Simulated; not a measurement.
**Cu$_{4}$O$_{3}$, single point**

System: Cu$_{4}$O$_{3}$, an experimental structure (space group I4_1/amd); the cell holds 14 atoms. Sizeable forces remain on the atoms, so the positions aren't those of the computed minimum. Source: COD entry 9000603, which need not be the ambient phase.

All numbers below come from an electronic-structure code, DFT, r2SCAN, PAW, plane waves, scalar-relativistic.

The input:

```yaml
crystal:
  lattice:
    - [-2.9185, 2.9185, 4.966]
    - [2.9185, -2.9185, 4.966]
    - [2.9185, 2.9185, -4.966]
  atoms:
    - { symbol: Cu, position: [0.875, 0.125, 0.75], spin: 1.0 }
    - { symbol: Cu, position: [0.875, 0.625, 0.75], spin: -1.0 }
    - { symbol: Cu, position: [0.375, 0.125, 0.25], spin: -1.0 }
    - { symbol: Cu, position: [0.875, 0.125, 0.25], spin: 1.0 }
    - { symbol: Cu, position: [0.375, 0.625, 0.75], spin: 1.0 }
    - { symbol: Cu, position: [0.375, 0.125, 0.75], spin: -1.0 }
    - { symbol: Cu, position: [0.875, 0.625, 0.25], spin: -1.0 }
    - { symbol: Cu, position: [0.375, 0.625, 0.25], spin: 1.0 }
    - { symbol: O, position: [0.2423, 0.2423, 0.0] }
    - { symbol: O, position: [0.9923, 0.4923, 0.5] }
    - { symbol: O, position: [0.5077, 0.0077, 0.5] }
    - { symbol: O, position: [0.7577, 0.7577, 0.0] }
    - { symbol: O, position: [0.5, 0.5, 0.0] }
    - { symbol: O, position: [0.25, 0.75, 0.5] }
  symmetry: { detect: false, time_reversal: true }
magnetization:
  spin_polarized: true
hamiltonian:
  xc: r2scan
  pseudopotentials: { kind: paw }
basis:
  ecutwfc: 500
kpoints:
  mp_grid: { grid: [3, 3, 3] }
scf:
  occupations: { method: fermi_dirac, width: 0.05 }
  lower_state_search: "off"
output:
  forces: true
  stress: true
  write_density: true
  write_potential: true
  elf: true
  volumetric_format: npy
```

Launched as:
```sh
dft run input.yaml --threads 4 --pin off --max-ram 9216MiB --backend cpu --events-out ev --progress --plain --runs-dir out
```

Output (shortened):

```
Pseudopotentials: kind: paw
Pseudopotential: Cu, paw, valence charge 19, recommended cutoff 500 eV (meta_gga), Cu.paw
Pseudopotential: O, paw, valence charge 6, recommended cutoff 500 eV (meta_gga), O.paw
Functional definition: r2SCAN
Crystal: 14 atoms, lattice volume = 169.194 Å³
Basis set: ecut = 500 eV, 4291 PW (Γ), exchange–correlation on 192×192×192 points (64 copies of the dense FFT grid, shifted against one another)
Bands: 118, of which v1, the nominal top of the filled ones, is band 94 counted from 1 (93 counted from 0)
Symmetry: 1 space group operations
k-points: 14 of 27 (time reversal used)
Non-local potential: Cu, projectors of the file, l = 0: 3, l = 1: 2, l = 2: 3, l = 3: 1
Non-local potential: O, projectors of the file, l = 0: 2, l = 1: 2, l = 2: 1
PAW frozen core: Cu, regenerated for the run's functional (the file was generated under x = pbe(κ = 0.804, μ = 0.2195149727645171), c = pbe(β = 0.06672455060314922))
PAW frozen core: O, regenerated for the run's functional (the file was generated under x = pbe(κ = 0.804, μ = 0.2195149727645171), c = pbe(β = 0.06672455060314922))
Initial density: superposition of atomic densities (chi_scale 0.1, normalization cell, long waves kept (reshape's long-wave potential 0.16 eV rms))
Starting moments: Σ|m| = 8 μB on 8 of 14 sites
Initial wavefunctions: pseudopotential atomic-orbital guess
Functional: x = r2scan, c = r2scan; τ floored in thin density (d = 2e-4 eV/Å³)
SCF iter   1: F=-56448.819590 eV  HF=-56451.975205 eV  |F-HF|=3.16e0  |Δ(HF+E_count)|=         —  Δρ=8.29e-2 (↑8.29e-2 ↓8.29e-2)  dr2=7.49e0  dr2_τ=1.25e-1  dr2_m=8.41e0  M=-0.000 μB ∫|m|=3.126 μB  β_m=0.30  ethr=3.10e-3  ⟨swp⟩=5.0  Hψ=10687  notcnv=0  defer=86
preconditioner: auto → Resta (q_TF=auto, 2.777 Å⁻¹)  ε∞=7.5  [insulator: Δε(μ)=0.149 eV  Ē_g=12.513 eV  σ=0.050 eV  W_gap=0.63  n_scr=60 (ndim 8)  ℏωp=31.8 eV  f_vac=0.010  D(μ)=4.16/eV (n_scr^D=22)  ε∞_Penn≈7.5]
spin=Collinear: Resta preconditioning applied to the charge; magnetization (m = ρ↑ − ρ↓) channel mixes plain (no charge-response kernel on spin).
SCF iter   2: F=-56454.011245 eV  HF=-56452.889461 eV  |F-HF|=1.12e0  |Δ(HF+E_count)|=   9.14e-1  Δρ=5.52e-2 (↑5.52e-2 ↓5.52e-2)  dr2=1.34e0  dr2_τ=4.57e-2  dr2_m=4.06e0  M=-0.000 μB ∫|m|=3.271 μB  β_m=0.30  ethr=3.10e-3  ⟨swp⟩=2.0  Hψ=5162  notcnv=0  defer=384  κ⁻¹=1.0e0(r=1)
SCF iter   3: F=-56454.165490 eV  HF=-56453.751082 eV  |F-HF|=4.14e-1  |Δ(HF+E_count)|=   8.62e-1  Δρ=4.01e-2 (↑4.01e-2 ↓4.01e-2)  dr2=1.06e0  dr2_τ=2.25e-2  dr2_m=2.15e0  M=0.000 μB ∫|m|=3.360 μB  β_m=0.30  ethr=7.13e-4  ⟨swp⟩=2.1  Hψ=4704  notcnv=0  defer=420  κ⁻¹=3.0e-2(r=2)
SCF iter   4: F=-56454.601109 eV  HF=-56454.339148 eV  |F-HF|=2.62e-1  |Δ(HF+E_count)|=   5.88e-1  Δρ=2.79e-2 (↑2.78e-2 ↓2.79e-2)  dr2=2.09e-1  dr2_τ=9.11e-3  dr2_m=1.13e0  M=-0.000 μB ∫|m|=3.363 μB  β_m=0.30  ethr=5.63e-4  ⟨swp⟩=2.0  Hψ=4290  notcnv=0  defer=420  κ⁻¹=1.7e-2(r=3)
SCF iter   5: F=-56454.663640 eV  HF=-56454.491717 eV  |F-HF|=1.72e-1  |Δ(HF+E_count)|=   1.53e-1  Δρ=2.05e-2 (↑2.05e-2 ↓2.05e-2)  dr2=6.71e-2  dr2_τ=5.48e-3  dr2_m=6.24e-1  M=0.000 μB ∫|m|=3.361 μB  β_m=0.30  ethr=1.11e-4  ⟨swp⟩=2.0  Hψ=5799  notcnv=0  defer=424  κ⁻¹=9.3e-4(r=4)
SCF iter   6: F=-56454.687458 eV  HF=-56454.584994 eV  |F-HF|=1.02e-1  |Δ(HF+E_count)|=   9.33e-2  Δρ=1.56e-2 (↑1.56e-2 ↓1.56e-2)  dr2=3.79e-2  dr2_τ=3.06e-3  dr2_m=3.61e-1  M=-0.000 μB ∫|m|=3.339 μB  β_m=0.30  ethr=3.57e-5  ⟨swp⟩=2.0  Hψ=4232  notcnv=0  defer=424  κ⁻¹=5.2e-4(r=5)
SCF iter   7: F=-56454.703507 eV  HF=-56454.654300 eV  |F-HF|=4.92e-2  |Δ(HF+E_count)|=   6.93e-2  Δρ=1.19e-2 (↑1.19e-2 ↓1.19e-2)  dr2=1.69e-2  dr2_τ=1.65e-3  dr2_m=2.14e-1  M=0.000 μB ∫|m|=3.309 μB  β_m=0.30  ethr=2.02e-5  ⟨swp⟩=2.0  Hψ=5518  notcnv=0  defer=424  κ⁻¹=2.1e-5(r=6)
SCF iter   8: F=-56454.720718 eV  HF=-56454.686112 eV  |F-HF|=3.46e-2  |Δ(HF+E_count)|=   3.18e-2  Δρ=9.06e-3 (↑9.06e-3 ↓9.06e-3)  dr2=6.46e-3  dr2_τ=1.00e-3  dr2_m=1.25e-1  M=-0.000 μB ∫|m|=3.331 μB  β_m=0.30  ethr=8.98e-6  ⟨swp⟩=2.0  Hψ=4597  notcnv=0  defer=424  κ⁻¹=1.5e-5(r=7)
SCF iter   9: F=-56454.724029 eV  HF=-56454.706289 eV  |F-HF|=1.77e-2  |Δ(HF+E_count)|=   2.02e-2  Δρ=7.08e-3 (↑7.07e-3 ↓7.08e-3)  dr2=8.40e-3  dr2_τ=5.94e-4  dr2_m=7.48e-2  M=0.000 μB ∫|m|=3.337 μB  β_m=0.30  ethr=3.43e-6  ⟨swp⟩=2.0  Hψ=4676  notcnv=0  defer=424  κ⁻¹=9.9e-6(r=8)
SCF iter  10: F=-56454.729914 eV  HF=-56454.717940 eV  |F-HF|=1.20e-2  |Δ(HF+E_count)|=   1.17e-2  Δρ=5.44e-3 (↑5.44e-3 ↓5.44e-3)  dr2=3.12e-3  dr2_τ=3.59e-4  dr2_m=4.50e-2  M=-0.000 μB ∫|m|=3.337 μB  β_m=0.30  ethr=3.43e-6  ⟨swp⟩=2.0  Hψ=4589  notcnv=0  defer=424
Mixer restart at iter 10: flushing history
spin-set hold released at iteration 10 (site moments contracting): the magnetisation degrees of freedom join the quasi-Newton model from the next iteration; the mixer history was flushed
SCF iter  11: F=-56454.733021 eV  HF=-56454.725090 eV  |F-HF|=7.93e-3  |Δ(HF+E_count)|=   7.15e-3  Δρ=4.21e-3 (↑4.21e-3 ↓4.21e-3)  dr2=8.23e-4  dr2_τ=2.16e-4  dr2_m=2.73e-2  M=0.000 μB ∫|m|=3.333 μB  β_m=0.30  ethr=1.66e-6  ⟨swp⟩=2.3  Hψ=4904  notcnv=0  defer=424  κ⁻¹=1.0e0(r=1)
SCF iter  12: F=-56454.735642 eV  HF=-56454.735876 eV  |F-HF|=2.34e-4  |Δ(HF+E_count)|=   1.08e-2  Δρ=1.20e-3 (↑1.20e-3 ↓1.18e-3)  dr2=9.19e-4  dr2_τ=1.94e-5  dr2_m=1.97e-3  M=-0.000 μB ∫|m|=3.336 μB  β_m=0.30  ethr=4.38e-7  ⟨swp⟩=2.0  Hψ=5724  notcnv=0  defer=424  κ⁻¹=5.5e-2(r=2)
SCF iter  13: F=-56454.736589 eV  HF=-56454.736427 eV  |F-HF|=1.62e-4  |Δ(HF+E_count)|=   5.51e-4  Δρ=5.12e-4 (↑5.12e-4 ↓5.12e-4)  dr2=1.78e-4  dr2_τ=3.99e-6  dr2_m=3.38e-4  M=0.000 μB ∫|m|=3.336 μB  β_m=0.30  ethr=4.38e-7  ⟨swp⟩=2.0  Hψ=5064  notcnv=0  defer=424  κ⁻¹=2.4e-3(r=3)
SCF iter  14: F=-56454.736762 eV  HF=-56454.736716 eV  |F-HF|=4.66e-5  |Δ(HF+E_count)|=   2.88e-4  Δρ=1.41e-4 (↑1.41e-4 ↓1.41e-4)  dr2=3.28e-5  dr2_τ=4.09e-7  dr2_m=1.39e-5  M=0.000 μB ∫|m|=3.336 μB  β_m=0.30  ethr=9.48e-8  ⟨swp⟩=2.0  Hψ=4561  notcnv=0  defer=424  κ⁻¹=2.7e-4(r=4)
SCF iter  15: F=-56454.736730 eV  HF=-56454.736702 eV  |F-HF|=2.80e-5  |Δ(HF+E_count)|=   1.38e-5  Δρ=1.20e-4 (↑1.20e-4 ↓1.19e-4)  dr2=2.56e-5  dr2_τ=2.35e-7  dr2_m=1.02e-5  M=0.000 μB ∫|m|=3.335 μB  β_m=0.30  ethr=1.75e-8  ⟨swp⟩=2.2  Hψ=3893  notcnv=0  defer=424  κ⁻¹=1.2e-4(r=5)
SCF iter  16: F=-56454.736747 eV  HF=-56454.736745 eV  |F-HF|=1.73e-6  |Δ(HF+E_count)|=   4.37e-5  Δρ=5.41e-5 (↑5.41e-5 ↓5.23e-5)  dr2=5.71e-6  dr2_τ=4.79e-8  dr2_m=2.27e-6  M=0.000 μB ∫|m|=3.335 μB  β_m=0.30  ethr=1.36e-8  ⟨swp⟩=2.1  Hψ=5508  notcnv=0  defer=424  κ⁻¹=2.4e-5(r=6)
SCF iter  17: F=-56454.736750 eV  HF=-56454.736749 eV  |F-HF|=7.75e-7  |Δ(HF+E_count)|=   3.33e-6  Δρ=2.24e-5 (↑2.24e-5 ↓2.19e-5)  dr2=1.20e-6  dr2_τ=1.05e-8  dr2_m=2.85e-7  M=-0.000 μB ∫|m|=3.334 μB  β_m=0.30  ethr=3.04e-9  ⟨swp⟩=2.0  Hψ=4448  notcnv=0  defer=424  κ⁻¹=1.0e-5(r=7)
SCF iter  18: F=-56454.736750 eV  HF=-56454.736750 eV  |F-HF|=3.12e-7  |Δ(HF+E_count)|=   1.06e-6  Δρ=1.92e-5 (↑1.85e-5 ↓1.92e-5)  dr2=9.44e-7  dr2_τ=3.84e-9  dr2_m=1.25e-7  M=0.000 μB ∫|m|=3.334 μB  β_m=0.30  ethr=6.40e-10  ⟨swp⟩=2.0  Hψ=4448  notcnv=0  defer=424  κ⁻¹=4.1e-6(r=8)
SCF iter  19: F=-56454.736751 eV  HF=-56454.736750 eV  |F-HF|=1.24e-7  |Δ(HF+E_count)|=   5.08e-7  Δρ=1.11e-5 (↑1.11e-5 ↓1.06e-5)  dr2=3.22e-7  dr2_τ=1.57e-9  dr2_m=3.75e-8  M=-0.000 μB ∫|m|=3.334 μB  β_m=0.30  ethr=5.02e-10  ⟨swp⟩=2.9  Hψ=5534  notcnv=0  defer=424  κ⁻¹=1.1e-6(r=8)
SCF iter  20: F=-56454.736751 eV  HF=-56454.736751 eV  |F-HF|=2.18e-8  |Δ(HF+E_count)|=   2.76e-7  Δρ=5.25e-6 (↑5.25e-6 ↓5.22e-6)  dr2=8.99e-8  dr2_τ=3.43e-10  dr2_m=5.93e-9  M=-0.000 μB ∫|m|=3.334 μB  ethr=5.32e-11  ⟨swp⟩=11.5  Hψ=23363  notcnv=0
SCF 1 converged in 20 iterations: F = -56454.736751 eV  dr2 = 8.99e-8
  greatest PAW one-centre occupation: 1.000 electrons in one spin orbital (limit 2), on the Cu atom at site 1 (counted from 0), in its partial waves of l = 0
this state was not tested for a lower state beside it, because the mixer in use, unlike msr1, does not test its closes by its own steps (another_mixer; see scf.mixing.algorithm and scf.lower_state_search)
SCF converged after 20 iterations
Magnetization: -0.0000 μB (94.0000 up, 94.0000 down)
Absolute magnetization: 3.3850 μB (∫|ρ↑−ρ↓|, with the PAW one-centre terms)
Spin contamination: 1.7681 ħ² per cell (⟨S²⟩ above its minimum at these occupations)
Per-site moments (μB) at R_I (Å): [(0.0016, 0.7702), (-0.0016, 0.7702), (-0.0016, 0.7702), (0.0016, 0.7702), (0.5893, 0.7903), (-0.5893, 0.7903), (-0.5893, 0.7903), (0.5893, 0.7903), (1.3046e-7, 0.7702), (1.3017e-7, 0.7702), (1.2927e-7, 0.7702), (1.3127e-7, 0.7702), (2.0727e-7, 0.7903), (2.0619e-7, 0.7903)]
Free energy (F): -56454.736751 eV
Harris-Foulkes:  -56454.736751 eV  (|F-HF|=2.18e-8)
Internal energy: -56454.733991 eV  (E = F + TS)
E sigma→0 (E₀):  -56454.735371 eV
Entropy (-TS):   -0.002760 eV (-0.197 meV/atom)
Fermi energy:    10.702221 eV
--- Per-component energies (eV) ---
  E_band       = -3991.245908
  E_kinetic    = 3429.363673
  E_local      = -40589.615866  (includes V_loc(G=0)·N_el)
  E_nonlocal   = 3460.100251
  E_hartree    = 17674.535015
  E_xc         = -1096.321937
  E_vxc        = -1606.418030  (∫ρ·V_xc dr)
  E_paw        = -14382.876590  (= ΣΔE_a)
  E_vpaw       = -4142.301719  (= ΣTr[D̂ρ^β])
  E_aug_tail   = 0.007235  (compensation charges beyond the density's cutoff)
  E_vtau       = 108.483691  (kinetic-family band-sum trace: ∫τ·v_τ [+ j·A + Jᵃ·Aᵃ] dr)
  E_ewald      = -24947.325263
  E_core_change = -2.600509  (= ΣΔE_core)
  E_smearing   = -0.002760  (= −TS)
  E_closure    = -0.000000  (closes the sum)
  Σ components = -56454.736751   (vs F -56454.736751, Δ=0.00e0)
--- Forces (eV/Å), atoms counted from 1 ---
  atom   1  Cu     0.00000001    -0.00000002    -0.00000006
  atom   2  Cu     0.00000002    -0.00000001     0.00000000
  atom   3  Cu     0.00000001     0.00000003    -0.00000003
  atom   4  Cu    -0.00000001     0.00000001     0.00000001
  atom   5  Cu     0.00000000     0.00000002    -0.00000001
  atom   6  Cu    -0.00000001     0.00000000     0.00000003
  atom   7  Cu     0.00000001     0.00000001    -0.00000002
  atom   8  Cu     0.00000004     0.00000001     0.00000001
  atom   9  O     -0.00000282     0.00000651    -0.63203292
  atom  10  O      0.00000665    -0.00000281    -0.63203340
  atom  11  O      0.00000281    -0.00000651     0.63203298
  atom  12  O     -0.00000667     0.00000282     0.63203338
  atom  13  O     -0.00000285     0.00000287    -0.00000010
  atom  14  O      0.00000285    -0.00000287     0.00000009
  max |Σ_I F_I| component: 5.80e-8 eV/Å
--- Stress (GPa, compression-positive) ---
       -3.092070      -0.135101       0.000010
       -0.135101      -3.092069       0.000010
        0.000010       0.000010      -3.616044
  P = ⅓ Tr σ = -3.2667 GPa (-32.667 kbar)
--- Band table (eV; the first three rows and the last of 28) ---
k-point 0 ↑: bands = ["-107.1199", "-107.1198", "-106.0184", "-106.0182", "-105.3258", "-105.3257", "-105.3227", "-105.3226", "-63.2601", "-63.2576", "-63.1889", "-63.1886", "-62.3120", "-62.3115", "-61.9339", "-61.9329", "-61.8369", "-61.8355", "-61.8147", "-61.8135", "-61.3003", "-61.3002", "-61.2897", "-61.2897", "-61.1288", "-61.1287", "-61.1242", "-61.1230", "-61.0843", "-61.0806", "-61.0782", "-61.0782", "-10.5356", "-9.9452", "-9.5740", "-9.5624", "-9.4127", "-9.3951", "2.2402", "3.2094", "3.2234", "3.4467", "3.7481", "3.7482", "3.9008", "4.4751", "4.4796", [...]
k-point 1 ↑: bands = ["-107.1199", "-107.1198", "-106.0183", "-106.0183", "-105.3258", "-105.3257", "-105.3227", "-105.3227", "-63.2595", "-63.2582", "-63.1888", "-63.1886", "-62.3119", "-62.3117", "-61.9337", "-61.9332", "-61.8365", "-61.8358", "-61.8144", "-61.8138", "-61.2982", "-61.2982", "-61.2917", "-61.2917", "-61.1288", "-61.1287", "-61.1239", "-61.1233", "-61.0828", "-61.0803", "-61.0795", "-61.0788", "-10.2967", "-9.8738", "-9.8076", "-9.6897", "-9.4130", "-9.4016", "2.6925", "3.3720", "3.5772", "3.6922", "3.8245", "3.9223", "3.9785", "4.2341", "4.4209", [...]
k-point 2 ↑: bands = ["-107.1199", "-107.1198", "-106.0183", "-106.0183", "-105.3258", "-105.3257", "-105.3227", "-105.3227", "-63.2601", "-63.2576", "-63.1889", "-63.1886", "-62.3120", "-62.3115", "-61.9337", "-61.9332", "-61.8365", "-61.8358", "-61.8144", "-61.8138", "-61.3003", "-61.2982", "-61.2917", "-61.2897", "-61.1288", "-61.1286", "-61.1239", "-61.1233", "-61.0835", "-61.0807", "-61.0791", "-61.0782", "-10.3687", "-9.9747", "-9.6973", "-9.6390", "-9.4389", "-9.3424", "2.5654", "3.2822", "3.3837", "3.7408", "3.7812", "3.8104", "4.1166", "4.1281", "4.4224", [...]
k-point 13 ↓: bands = ["-107.1198", "-107.1198", "-106.0183", "-106.0183", "-105.3258", "-105.3257", "-105.3227", "-105.3227", "-63.2594", "-63.2582", "-63.1888", "-63.1886", "-62.3119", "-62.3116", "-61.9337", "-61.9332", "-61.8365", "-61.8358", "-61.8144", "-61.8138", "-61.3003", "-61.2982", "-61.2918", "-61.2897", "-61.1288", "-61.1286", "-61.1239", "-61.1233", "-61.0827", "-61.0815", "-61.0791", "-61.0782", "-10.1902", "-9.9754", "-9.8809", "-9.7750", "-9.3336", "-9.3202", "2.9263", "3.2294", "3.5192", "3.6115", "3.8011", "3.9673", "4.1020", "4.2273", "4.3617", [...]
```

Among 14 converged runs of this cell from various starts and settings, this end is the lowest found. Sign patterns typed on Cu1 Cu2 Cu3 Cu4 Cu5 Cu6 Cu7 Cu8: ++++++++, +--++--+, +-++-+--, ++-+--+-, 00000+00; other orders that fit weren't typed.

A semilocal functional without U tends to delocalise d and f electrons, and can give a metal where the real compound is an insulator. Gaps of semilocal functionals run low against measured ones. The mesh is too coarse to rank close states of a metal with certainty: differences of some tens of meV/atom may change, at times in sign.

The run took 40 s on 4 threads of Intel(R) Xeon(R) Platinum 8559C (Emerald Rapids), with other jobs on the host, peak memory 1.5 GiB.
